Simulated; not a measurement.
This script for the program through its Python package starts 2 runs on RbHS, space group Amm2. What input does the engine get in each?

`berry_rbhs.py`:
```python
"""Berry-phase polarisation of RbHS, and a Born charge from a small shift."""

import dft as az
import numpy as np
from pymatgen.core import Lattice, Structure
from pymatgen.io.ase import AseAtomsAdaptor

FUNCTIONAL = "LDA"
CUTOFF = 550
MESH = (5, 4, 4)
OCCUPATIONS = "fixed"

pmg_structure = Structure(
    Lattice([[3.32167, 0.0, 0.0], [0.0, 3.08797, 3.134457], [0.0, -3.08797, 3.134457]]),
    ["Rb", "H", "S"],
    [
        [0.0, 0.628548, 0.628548],
        [0.0, 0.097907, 0.097907],
        [0.5, 0.141545, 0.141545],
    ],
)
rbhs = az.Crystal.from_ase(AseAtomsAdaptor.get_atoms(pmg_structure))

def berry(structure):
    return (
        structure.calculation()
        .functional(FUNCTIONAL)
        .basis(CUTOFF)  # plane waves up to this kinetic energy
        .pseudopotentials("paw")
        .kpoints(*MESH)  # sampling of the Brillouin zone
        .occupations(OCCUPATIONS)  # no smearing
        .polarization()
        .run()
        .polarization()
    )


vectors = np.array(rbhs.lattice.vectors)
shifted = rbhs.move(2, to=np.array(rbhs.sites[2].position) + 0.03 * np.linalg.inv(vectors)[1])
before, after = berry(rbhs), berry(shifted)
for label, p in (("as typed", before), ("shifted", after)):
    print(label, "reduced polarisation:", [round(axis.reduced, 4) for axis in p.axes], "modulo", p.modulus)
# take the change on the nearest branch, then turn it into a dipole per cell
change = np.array([b.reduced - a.reduced for a, b in zip(before.axes, after.axes)])
change -= before.modulus * np.round(change / before.modulus)
dipole = change @ vectors
print("dipole change (e A):", np.round(dipole, 4) + 0.0)
print("column of the Born charge of", rbhs.sites[2].symbol, "for a shift along y:", np.round(dipole / 0.03, 2) + 0.0)
```

Run 1:
```yaml
crystal:
  lattice:
    - [3.32167, 0.0, 0.0]
    - [0.0, 3.08797, 3.134457]
    - [0.0, -3.08797, 3.134457]
  atoms:
    - { symbol: Rb, position: [0.0, 0.628548, 0.628548] }
    - { symbol: H, position: [0.0, 0.097907, 0.097907] }
    - { symbol: S, position: [0.5, 0.141545, 0.141545] }
basis:
  ecutwfc: 550.0
kpoints:
  mp_grid:
    grid: [5, 4, 4]
hamiltonian:
  xc: lda
  pseudopotentials:
    kind: paw
scf:
  occupations:
    method: fixed
output:
  polarization: {}
```

Run 2, against run 1:
```diff
-    - { symbol: S, position: [0.5, 0.141545, 0.141545] }
+    - { symbol: S, position: [0.5, 0.14640256014469052, 0.13668743985530948] }
```

```console
$ python berry_rbhs.py
as typed reduced polarisation: [3.0, 6.4766, 6.4766] modulo 1
shifted reduced polarisation: [3.0, 6.4695, 6.4836] modulo 1
dipole change (e A): [ 0.     -0.0435  0.0002]
column of the Born charge of S for a shift along y: [ 0.   -1.45  0.01]
```

Reading the output:
- This cell is a computed structure, which may not be the phase found in nature.
- Polarisation is defined up to a quantum, so only the change along a continuous path has meaning.
- Hardware and time: 10 s on 1 thread of Arm Neoverse V2, on a shared host, peak memory 0.47 GiB.
